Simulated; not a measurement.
ZnGeP2: input, output and frames of a trajectory

Theory: DFT PBE, scalar-relativistic, plane waves, PAW. The runs took a 420 eV cutoff, a shifted (0.5, 0.5, 0.5 steps) 2×2×2 mesh and Fermi–Dirac smearing (0.039 eV). The mesh is coarse. No spin polarisation.

16 atoms, starting at 1.01 times the perfect crystal's volume (space group I-42d, the cell as given, not relaxed at this level); Langevin thermostat at 450 K (friction 0.05 fs⁻¹), fixed cell; 41 steps of 3 fs. The run is short and not equilibrated.

The run converged.

Command:
```bash
dft run input.yaml --threads 4 --pin off --max-ram 5120MiB --backend cpu --events-out ev --progress --plain --runs-dir out
```

Input:
```yaml
crystal:
  lattice:
    - [2.7390698341, -2.7390698341, 5.3978738855]
    - [2.7390698341, -2.7390698341, -5.3978738855]
    - [5.4781396681, 5.4781396681, 0.0]
  atoms:
    - { symbol: Zn, position: [0.0, 0.0, 0.0] }
    - { symbol: Zn, position: [0.5, 0.5, 0.5] }
    - { symbol: Zn, position: [0.0, 0.5, 0.25] }
    - { symbol: Zn, position: [0.5, 0.0, 0.75] }
    - { symbol: Ge, position: [0.5, 0.5, 0.0] }
    - { symbol: Ge, position: [0.0, 0.0, 0.5] }
    - { symbol: Ge, position: [0.5, 0.0, 0.25] }
    - { symbol: Ge, position: [0.0, 0.5, 0.75] }
    - { symbol: P, position: [0.132, 0.882, 0.257] }
    - { symbol: P, position: [0.632, 0.382, 0.757] }
    - { symbol: P, position: [0.632, 0.882, 0.493] }
    - { symbol: P, position: [0.132, 0.382, 0.993] }
    - { symbol: P, position: [0.618, 0.368, 0.243] }
    - { symbol: P, position: [0.118, 0.868, 0.743] }
    - { symbol: P, position: [0.618, 0.868, 0.007] }
    - { symbol: P, position: [0.118, 0.368, 0.507] }
basis:
  ecutwfc: 420
kpoints:
  mp_grid: { grid: [2, 2, 2], shift: [0.5, 0.5, 0.5] }
hamiltonian:
  xc: pbe
scf:
  occupations: { method: fermi_dirac, width: 0.0388 }
  lower_state_search: "off"
  convergence: { dr2_threshold: 1.0e-07 }
output:
  forces: true
  stress: true
md:
  timestep: 3.0
  n_steps: 41
  ensemble: nvt_langevin
  temperature: 450.0
  initial_velocities: maxwell_boltzmann
  seed: 49056
  friction: 0.05
```

Output (its end):
```
...
SCF 42 converged in 7 iterations: F = -36504.230204 eV  dr2 = 4.71e-8
md step    41: t =   123.00 fs T =   589.0 K  F+E_penalty+E_count = -36504.23020435 eV  E_kin = 1.218233 eV  P_inst = 2.3467 GPa (7 SCF iters)
SCF converged after 7 iterations
Free energy (F): -36504.230204 eV
Harris-Foulkes:  -36504.230204 eV  (|F-HF|=9.90e-9)
Internal energy: -36504.230204 eV  (E = F + TS)
E sigma→0 (E₀):  -36504.230204 eV
Fermi energy:    7.690413 eV
--- Per-component energies (eV) ---
  E_band       = -576.647330
  E_kinetic    = 1530.246149
  E_local      = -18644.802103  (includes V_loc(G=0)·N_el)
  E_nonlocal   = 4392.639422
  E_hartree    = 7991.378864
  E_xc         = -1344.484562
  E_vxc        = -954.242644  (∫ρ·V_xc dr)
  E_paw        = -19936.577286  (= ΣΔE_a)
  E_vpaw       = -2883.246462  (= ΣTr[D̂ρ^β])
  E_aug_tail   = -0.000181  (compensation charges beyond the density's cutoff)
  E_ewald      = -10492.630506
  E_smearing   = -0.000000  (= −TS)
  E_closure    = -0.000000  (closes the sum)
  Σ components = -36504.230204   (vs F -36504.230204, Δ=0.00e0)
--- Forces (eV/Å), atoms counted from 1 ---
  atom   1  Zn    -0.23651420    -0.53277135     0.51105405
  atom   2  Zn    -0.46526977    -0.09082985    -1.12916801
  atom   3  Zn    -0.08393441    -0.67746045     0.11751654
  atom   4  Zn    -0.86202887     0.66382273     0.41014036
  atom   5  Ge     1.57554743     0.36964511    -0.03172926
  atom   6  Ge     1.38632120    -0.15135671    -0.10349880
  atom   7  Ge    -0.49493617    -0.22104291    -1.38620826
  atom   8  Ge    -1.58983085    -1.30464452     0.02559620
  atom   9  P     -0.59445078    -0.60773535     1.01880325
  atom  10  P      0.76417876    -0.78354393    -0.15310161
  atom  11  P     -0.48293410     1.84676983     0.23990106
  atom  12  P      1.11090831     1.04777026     0.85962908
  atom  13  P     -1.25658811     0.12845829    -0.31565986
  atom  14  P      0.52110641    -0.17836700    -0.72795961
  atom  15  P     -0.34732105     0.39745891     0.55121965
  atom  16  P      1.05575641     0.09383457     0.11347978
  max |Σ_I F_I| component: 1.46e-5 eV/Å
--- Stress (GPa, compression-positive) ---
        1.677946      -0.051870       0.755488
       -0.051870       2.179882       0.491864
        0.755488       0.491864       1.977506
  P = ⅓ Tr σ = 1.9451 GPa (19.451 kbar)
--- MD trajectory: 41 steps, t = 0.0 → 123.0 fs ---
  final state: T = 589.0 K   F+E_penalty+E_count = -36504.23020435 eV   E_kin = 1.218233 eV
```

Frames along the run (Å, eV/Å; dE is the potential energy from the first frame):

```xyz
16
Lattice="2.739 -2.739 5.398 2.739 -2.739 -5.398 5.478 5.478 0.000" Properties=species:S:1:pos:R:3:forces:R:3 pbc="T T T" time_fs=0.00 dE_eV=0.0000 T_K=422
Zn    0.000    0.000    0.000    0.000    0.000    0.052
Zn    5.478    0.000    0.000    0.000    0.000    0.052
Zn    2.739    0.000   -2.699    0.000    0.000    0.052
Zn    5.478    2.739    2.699    0.000    0.000    0.052
Ge    2.739   -2.739    0.000    0.000    0.000    0.109
Ge    2.739    2.739    0.000    0.000    0.000    0.109
Ge    2.739    0.000    2.699    0.000    0.000    0.109
Ge    5.478    2.739   -2.699    0.000    0.000    0.109
P     4.185   -1.370   -4.048   -0.660    0.074   -0.080
P     6.924    1.370    1.349   -0.660    0.074   -0.080
P     6.848   -1.446   -1.349   -0.074    0.660   -0.080
P     6.848    4.032   -1.349   -0.074    0.660   -0.080
P     4.032   -1.370    1.349    0.660   -0.074   -0.080
P     6.771    1.370   -4.048    0.660   -0.074   -0.080
P     4.109   -4.032   -1.349    0.074   -0.660   -0.080
P     4.109    1.446   -1.349    0.074   -0.660   -0.080
16
Lattice="2.739 -2.739 5.398 2.739 -2.739 -5.398 5.478 5.478 0.000" Properties=species:S:1:pos:R:3:forces:R:3 pbc="T T T" time_fs=9.00 dE_eV=0.1457 T_K=411
Zn   -0.009    0.034   -0.001    0.326   -0.194    0.187
Zn    5.459   -0.003    0.001   -0.010    0.068    0.287
Zn    2.767   -0.001   -2.704    0.029    0.033    0.143
Zn    5.486    2.745    2.695   -0.172   -0.011    0.123
Ge    2.736   -2.706   -0.007    0.248   -0.543   -0.288
Ge    2.740    2.732    0.001    0.301    0.293    0.013
Ge    2.764   -0.051    2.704   -0.222    0.677    0.174
Ge    5.447    2.750   -2.687    0.573    0.362   -0.504
P     4.207   -1.334   -4.036   -0.531   -0.626    0.033
P     6.936    1.410    1.322   -0.897   -0.319    0.189
P     6.816   -1.433   -1.302    0.222    0.316   -0.604
P     6.873    4.030   -1.376   -0.361    0.930    0.041
P     4.022   -1.421    1.364    1.051    0.391   -0.165
P     6.772    1.398   -4.050    0.572   -0.216   -0.055
P     4.139   -4.060   -1.345   -0.437   -0.268    0.002
P     4.153    1.463   -1.373   -0.694   -0.893    0.423
16
Lattice="2.739 -2.739 5.398 2.739 -2.739 -5.398 5.478 5.478 0.000" Properties=species:S:1:pos:R:3:forces:R:3 pbc="T T T" time_fs=18.00 dE_eV=0.4582 T_K=473
Zn   -0.023    0.061    0.007    0.634   -0.281    0.267
Zn    5.419   -0.001    0.013    0.203    0.077    0.328
Zn    2.800    0.001   -2.719   -0.173    0.051    0.367
Zn    5.478    2.755    2.690   -0.289   -0.090    0.154
Ge    2.716   -2.705   -0.006    0.848   -0.545   -0.622
Ge    2.746    2.746    0.010    0.532    0.194    0.088
Ge    2.784   -0.104    2.730   -0.371    1.118   -0.087
Ge    5.413    2.779   -2.659    1.102    0.369   -1.120
P     4.203   -1.292   -4.009   -0.003   -1.335   -0.142
P     6.952    1.453    1.306   -1.411   -0.883    0.570
P     6.798   -1.445   -1.264    0.281    0.402   -0.915
P     6.896    4.014   -1.394   -0.517    1.339    0.154
P     4.040   -1.469    1.368    0.847    0.733   -0.193
P     6.789    1.428   -4.046    0.227   -0.257    0.064
P     4.142   -4.094   -1.351   -0.716   -0.023    0.145
P     4.169    1.457   -1.401   -1.193   -0.868    0.942
16
Lattice="2.739 -2.739 5.398 2.739 -2.739 -5.398 5.478 5.478 0.000" Properties=species:S:1:pos:R:3:forces:R:3 pbc="T T T" time_fs=27.00 dE_eV=0.6145 T_K=505
Zn   -0.030    0.080    0.010    0.708   -0.281    0.399
Zn    5.380    0.012    0.011    0.359    0.038    0.363
Zn    2.838    0.009   -2.731   -0.430   -0.219    0.462
Zn    5.468    2.733    2.699   -0.532   -0.112    0.005
Ge    2.698   -2.715   -0.049    1.179   -0.591   -0.034
Ge    2.767    2.752    0.002    0.281    0.125    0.528
Ge    2.806   -0.129    2.758   -0.504    0.689   -0.283
Ge    5.377    2.803   -2.633    1.360    0.299   -1.729
P     4.225   -1.316   -3.962    0.224   -1.179   -0.701
P     6.930    1.480    1.308   -1.284   -1.089    0.473
P     6.780   -1.455   -1.256    0.394    0.469   -0.720
P     6.868    3.999   -1.387   -0.349    1.817    0.023
P     4.079   -1.507    1.368    0.211    0.873   -0.409
P     6.812    1.445   -4.032   -0.143   -0.289    0.109
P     4.098   -4.146   -1.368   -0.267    0.392    0.205
P     4.151    1.456   -1.429   -1.207   -0.942    1.308
16
Lattice="2.739 -2.739 5.398 2.739 -2.739 -5.398 5.478 5.478 0.000" Properties=species:S:1:pos:R:3:forces:R:3 pbc="T T T" time_fs=39.00 dE_eV=0.5115 T_K=538
Zn    0.006    0.090    0.039    0.088   -0.052    0.142
Zn    5.346    0.021   -0.001    0.528    0.042    0.229
Zn    2.842    0.009   -2.708   -0.633   -0.428   -0.109
Zn    5.449    2.675    2.719   -0.738    0.025   -0.319
Ge    2.670   -2.739   -0.077    0.249   -0.137   -0.177
Ge    2.789    2.753   -0.021   -0.215    0.253    1.274
Ge    2.825   -0.135    2.812   -0.675   -0.139   -1.112
Ge    5.393    2.833   -2.635    0.339   -0.712   -1.521
P     4.239   -1.371   -3.938    0.250   -0.410   -0.781
P     6.883    1.469    1.331   -0.891   -0.977   -0.083
P     6.796   -1.456   -1.290    0.308    0.588   -0.065
P     6.780    4.063   -1.408    0.702    1.414    0.789
P     4.090   -1.534    1.262    0.057    0.979    0.654
P     6.827    1.454   -4.004   -0.251   -0.426   -0.111
P     3.992   -4.158   -1.401    0.912    0.305    0.646
P     4.084    1.444   -1.413   -0.031   -0.326    0.543
16
Lattice="2.739 -2.739 5.398 2.739 -2.739 -5.398 5.478 5.478 0.000" Properties=species:S:1:pos:R:3:forces:R:3 pbc="T T T" time_fs=48.00 dE_eV=0.5378 T_K=434
Zn    0.039    0.099    0.050   -0.322   -0.061    0.062
Zn    5.325    0.027    0.014    0.713    0.146   -0.140
Zn    2.829    0.021   -2.695   -0.476   -0.383   -0.377
Zn    5.439    2.641    2.728   -0.797    0.147   -0.508
Ge    2.664   -2.778   -0.078   -0.180    0.525   -0.581
Ge    2.809    2.764   -0.008   -0.779    0.188    1.171
Ge    2.803   -0.151    2.828   -0.328   -0.115   -1.381
Ge    5.419    2.840   -2.654   -0.231   -0.731   -1.276
P     4.252   -1.406   -3.947    0.048    0.200   -0.507
P     6.830    1.462    1.298   -0.454   -1.152    0.179
P     6.803   -1.458   -1.307    0.098    0.433    0.193
P     6.746    4.138   -1.422    1.089    0.594    0.886
P     4.085   -1.508    1.185   -0.039    0.503    1.407
P     6.808    1.438   -4.026    0.150   -0.135    0.170
P     3.960   -4.164   -1.432    1.083    0.127    0.915
P     4.068    1.459   -1.372    0.426   -0.288   -0.215
16
Lattice="2.739 -2.739 5.398 2.739 -2.739 -5.398 5.478 5.478 0.000" Properties=species:S:1:pos:R:3:forces:R:3 pbc="T T T" time_fs=57.00 dE_eV=0.5908 T_K=264
Zn    0.049    0.098    0.043   -0.320   -0.056    0.173
Zn    5.330    0.036    0.035    0.660    0.001   -0.297
Zn    2.818    0.042   -2.700   -0.273   -0.323   -0.452
Zn    5.440    2.628    2.739   -0.751    0.220   -0.747
Ge    2.635   -2.790   -0.093   -0.084    0.599   -0.639
Ge    2.810    2.769    0.025   -1.204    0.064    0.415
Ge    2.780   -0.167    2.844   -0.079   -0.022   -1.536
Ge    5.425    2.846   -2.683   -0.149   -0.714   -0.761
P     4.278   -1.416   -3.950   -0.403    0.360   -0.353
P     6.806    1.449    1.278   -0.318   -1.042    0.376
P     6.789   -1.431   -1.342    0.188   -0.034    0.673
P     6.767    4.175   -1.421    0.714    0.062    0.465
P     4.053   -1.500    1.143    0.100    0.347    1.756
P     6.796    1.412   -4.071    0.525    0.373    0.759
P     3.959   -4.187   -1.424    0.943    0.218    0.925
P     4.074    1.457   -1.327    0.449   -0.053   -0.757
16
Lattice="2.739 -2.739 5.398 2.739 -2.739 -5.398 5.478 5.478 0.000" Properties=species:S:1:pos:R:3:forces:R:3 pbc="T T T" time_fs=66.00 dE_eV=0.5826 T_K=424
Zn    0.053    0.120    0.037   -0.316   -0.214    0.051
Zn    5.365    0.012    0.080    0.437    0.074   -0.676
Zn    2.819    0.056   -2.719   -0.044   -0.162   -0.386
Zn    5.444    2.611    2.760   -0.535    0.448   -0.807
Ge    2.588   -2.802   -0.110    0.419    1.133   -0.369
Ge    2.804    2.763    0.044   -1.033    0.322   -0.031
Ge    2.785   -0.184    2.834   -0.376    0.253   -1.511
Ge    5.418    2.837   -2.708    0.260   -0.335   -0.345
P     4.270   -1.399   -3.992   -0.337    0.145    0.160
P     6.790    1.445    1.253   -0.306   -1.038    0.872
P     6.770   -1.416   -1.373    0.291   -0.316    1.030
P     6.824    4.199   -1.426   -0.129   -0.179    0.126
P     4.035   -1.475    1.151   -0.147   -0.159    1.583
P     6.814    1.415   -4.074    0.425    0.325    0.707
P     3.941   -4.160   -1.388    1.095   -0.149    0.434
P     4.102    1.461   -1.305    0.296   -0.148   -0.837
16
Lattice="2.739 -2.739 5.398 2.739 -2.739 -5.398 5.478 5.478 0.000" Properties=species:S:1:pos:R:3:forces:R:3 pbc="T T T" time_fs=75.00 dE_eV=0.7046 T_K=520
Zn    0.055    0.146    0.006   -0.262   -0.431    0.166
Zn    5.430   -0.010    0.110   -0.066   -0.215   -0.915
Zn    2.827    0.064   -2.741    0.195    0.014   -0.313
Zn    5.445    2.593    2.773   -0.274    0.709   -0.825
Ge    2.548   -2.811   -0.102    0.848    1.561   -0.440
Ge    2.786    2.746    0.032   -0.692    0.570    0.302
Ge    2.792   -0.184    2.812   -0.739    0.134   -1.207
Ge    5.420    2.838   -2.724    0.536   -0.107    0.059
P     4.268   -1.413   -3.989   -0.359    0.303    0.044
P     6.795    1.429    1.230   -0.538   -0.917    1.529
P     6.780   -1.441   -1.397    0.217   -0.216    1.261
P     6.899    4.215   -1.436   -0.969   -0.275    0.042
P     4.003   -1.469    1.170    0.115   -0.223    1.277
P     6.811    1.432   -4.051    0.372   -0.045    0.237
P     3.927   -4.130   -1.341    1.302   -0.495   -0.206
P     4.130    1.470   -1.280    0.312   -0.368   -1.012
16
Lattice="2.739 -2.739 5.398 2.739 -2.739 -5.398 5.478 5.478 0.000" Properties=species:S:1:pos:R:3:forces:R:3 pbc="T T T" time_fs=84.00 dE_eV=0.8352 T_K=408
Zn    0.057    0.172   -0.021   -0.032   -0.621    0.375
Zn    5.477   -0.010    0.143   -0.593   -0.755   -1.291
Zn    2.840    0.057   -2.747    0.321    0.211   -0.289
Zn    5.452    2.589    2.757   -0.202    0.911   -0.617
Ge    2.514   -2.805   -0.089    1.075    1.194   -0.091
Ge    2.767    2.743    0.046   -0.118    0.352    0.205
Ge    2.796   -0.180    2.811   -0.817    0.072   -0.888
Ge    5.417    2.846   -2.729    0.864   -0.175    0.367
P     4.271   -1.407   -3.971   -0.403    0.157   -0.081
P     6.782    1.388    1.243   -0.134   -0.190    1.567
P     6.833   -1.469   -1.393   -0.237   -0.023    1.192
P     6.972    4.212   -1.429   -1.756   -0.109   -0.132
P     3.995   -1.483    1.191    0.219   -0.115    1.091
P     6.811    1.440   -4.049    0.400   -0.130    0.159
P     3.925   -4.129   -1.282    1.255   -0.483   -0.798
P     4.153    1.465   -1.276    0.157   -0.296   -0.772
16
Lattice="2.739 -2.739 5.398 2.739 -2.739 -5.398 5.478 5.478 0.000" Properties=species:S:1:pos:R:3:forces:R:3 pbc="T T T" time_fs=96.00 dE_eV=0.9348 T_K=463
Zn    0.047    0.162   -0.055    0.131   -0.528    0.487
Zn    5.490   -0.014    0.179   -0.792   -0.990   -1.564
Zn    2.851    0.043   -2.731    0.281    0.481   -0.203
Zn    5.442    2.573    2.751   -0.252    1.139   -0.364
Ge    2.470   -2.781   -0.056    1.464    0.239    0.155
Ge    2.748    2.737    0.104    0.514    0.104    0.091
Ge    2.792   -0.167    2.841   -0.647   -0.026   -1.032
Ge    5.427    2.843   -2.726    0.824   -0.246    0.674
P     4.242   -1.381   -3.935   -0.180   -0.433   -0.263
P     6.757    1.353    1.319    0.356    0.388    0.725
P     6.918   -1.536   -1.368   -1.008    0.561    1.059
P     6.999    4.194   -1.447   -2.108    0.097    0.038
P     4.011   -1.521    1.234   -0.072    0.204    0.870
P     6.814    1.461   -4.026    0.450   -0.409   -0.033
P     3.928   -4.132   -1.299    0.735   -0.164   -0.360
P     4.139    1.474   -1.283    0.303   -0.417   -0.280
16
Lattice="2.739 -2.739 5.398 2.739 -2.739 -5.398 5.478 5.478 0.000" Properties=species:S:1:pos:R:3:forces:R:3 pbc="T T T" time_fs=105.00 dE_eV=0.9487 T_K=338
Zn    0.044    0.148   -0.039    0.017   -0.517    0.346
Zn    5.480   -0.054    0.197   -0.554   -0.554   -1.390
Zn    2.862    0.040   -2.710    0.092    0.172    0.025
Zn    5.432    2.561    2.755   -0.476    1.245   -0.111
Ge    2.465   -2.759   -0.047    1.457   -0.481    0.624
Ge    2.712    2.737    0.149    0.882    0.091   -0.258
Ge    2.793   -0.168    2.861   -0.699   -0.339   -1.195
Ge    5.464    2.837   -2.715   -0.003   -0.534    0.659
P     4.226   -1.383   -3.935   -0.225   -0.749    0.051
P     6.733    1.361    1.390    0.807    0.005   -0.314
P     6.929   -1.564   -1.361   -1.151    0.881    1.149
P     6.957    4.147   -1.452   -1.547    0.782    0.074
P     4.050   -1.574    1.276   -0.567    0.512    0.593
P     6.818    1.436   -4.004    0.429   -0.365   -0.153
P     3.910   -4.163   -1.311    0.748    0.179   -0.026
P     4.086    1.471   -1.277    0.790   -0.328   -0.073
16
Lattice="2.739 -2.739 5.398 2.739 -2.739 -5.398 5.478 5.478 0.000" Properties=species:S:1:pos:R:3:forces:R:3 pbc="T T T" time_fs=114.00 dE_eV=0.9057 T_K=556
Zn    0.026    0.115   -0.030   -0.186   -0.461    0.314
Zn    5.478   -0.080    0.207   -0.473   -0.320   -1.361
Zn    2.856    0.033   -2.688   -0.057   -0.350    0.052
Zn    5.439    2.564    2.757   -0.790    1.072    0.207
Ge    2.469   -2.756   -0.036    1.441   -0.279    0.399
Ge    2.684    2.732    0.163    1.179    0.066   -0.571
Ge    2.797   -0.167    2.865   -0.864   -0.452   -1.439
Ge    5.482    2.836   -2.710   -0.971   -0.997    0.288
P     4.213   -1.407   -3.984   -0.463   -0.837    0.744
P     6.712    1.376    1.398    1.152   -0.446   -0.497
P     6.895   -1.585   -1.346   -0.720    1.402    1.068
P     6.838    4.124   -1.446   -0.108    1.063    0.472
P     4.080   -1.567    1.326   -1.002    0.344    0.186
P     6.806    1.403   -3.978    0.430   -0.219   -0.307
P     3.932   -4.174   -1.336    0.427    0.398    0.329
P     4.057    1.441   -1.282    1.007    0.017    0.115
16
Lattice="2.739 -2.739 5.398 2.739 -2.739 -5.398 5.478 5.478 0.000" Properties=species:S:1:pos:R:3:forces:R:3 pbc="T T T" time_fs=123.00 dE_eV=0.8846 T_K=589
Zn   -0.005    0.096   -0.016   -0.237   -0.533    0.511
Zn    5.485   -0.111    0.194   -0.465   -0.091   -1.129
Zn    2.844    0.033   -2.676   -0.084   -0.677    0.118
Zn    5.439    2.571    2.765   -0.862    0.664    0.410
Ge    2.472   -2.784   -0.030    1.576    0.370   -0.032
Ge    2.674    2.719    0.136    1.386   -0.151   -0.103
Ge    2.768   -0.163    2.850   -0.495   -0.221   -1.386
Ge    5.488    2.845   -2.712   -1.590   -1.305    0.026
P     4.206   -1.436   -4.015   -0.594   -0.608    1.019
P     6.720    1.385    1.376    0.764   -0.784   -0.153
P     6.838   -1.609   -1.279   -0.483    1.847    0.240
P     6.737    4.122   -1.426    1.111    1.048    0.860
P     4.092   -1.540    1.384   -1.257    0.128   -0.316
P     6.777    1.371   -3.925    0.521   -0.178   -0.728
P     3.990   -4.182   -1.352   -0.347    0.397    0.551
P     4.055    1.432   -1.288    1.056    0.094    0.113
```

Wall-clock times with 16 atoms in the input: PBE single point, 3 s; PBE dynamics run, 1.8 min. They ran on 4 threads (processor not recorded). Each time covers all that its run computed. The program was a development build.
